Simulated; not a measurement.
TaRu:

```xyz
2
Lattice="3.0530 0.0000 0.0000 0.0000 3.0530 0.0000 0.0000 0.0000 3.3890" Properties=species:S:1:pos:R:3 pbc="T T T"
Ta    1.5265    1.5265    1.6945
Ru    0.0000    0.0000    0.0000
```

- Program: an electronic-structure code
- Task: relaxation of cell and atoms
- Functional: PBEsol
- Dispersion: D3(BJ)
- Potentials or basis: built-in PAW
- Cutoff: 420 eV (not typed: the program's choice for these potentials)
- k mesh: 9 × 9 × 8
- Occupations: fermi-dirac, width 0.05 eV
- Spin: no spin polarisation

At the start: volume 15.79 Å³/atom.

**Question.** Where does the relaxation end?

**Answer.** It ends after 5 steps and the volume is 15.10 Å³/atom (-4.4 %); space group P4/mmm (No. 123, to 0.05 Å).

Step by step:
```
step  energy change (eV)  largest force (eV/Å)  volume (Å³)
   1              0.0000                0.0000        31.59
   2             -0.0525                0.0000        30.39
   3             -0.0537                0.0000        30.19
   4             -0.0538                0.0000        30.21
   5             -0.0533                0.0000        30.21
```

Final structure:
```
CELL_PARAMETERS angstrom
3.00420 0.00000 0.00000
0.00000 3.00420 0.00000
0.00000 0.00000 3.34681
ATOMIC_POSITIONS crystal
Ta 0.50000 0.50000 0.50000
Ru 0.00000 0.00000 0.00000
```

Caveat: the plane-wave basis is chosen anew once the cell has moved, so the energies of steps on either side of that aren't comparable; pairwise dispersion overbinds metals, which lowers pressure and volume; the PAW data sets come from PBE, with cores solved anew for the run's functional, which leaves a small shift of forces and pressure.

The PBEsol+D3(BJ) cell relaxation behind this (2 atoms in its input) took 7.3 s of wall time on 2 threads of AMD EPYC 7R13 (Zen 3), with a peak memory of 0.4 GiB. Launch command: `dft run input.yaml --threads 2 --pin off --max-ram 5632MiB --backend cpu --events-out ev --progress --plain --runs-dir out`. The host was shared, so the time is rough. The program was a development build.
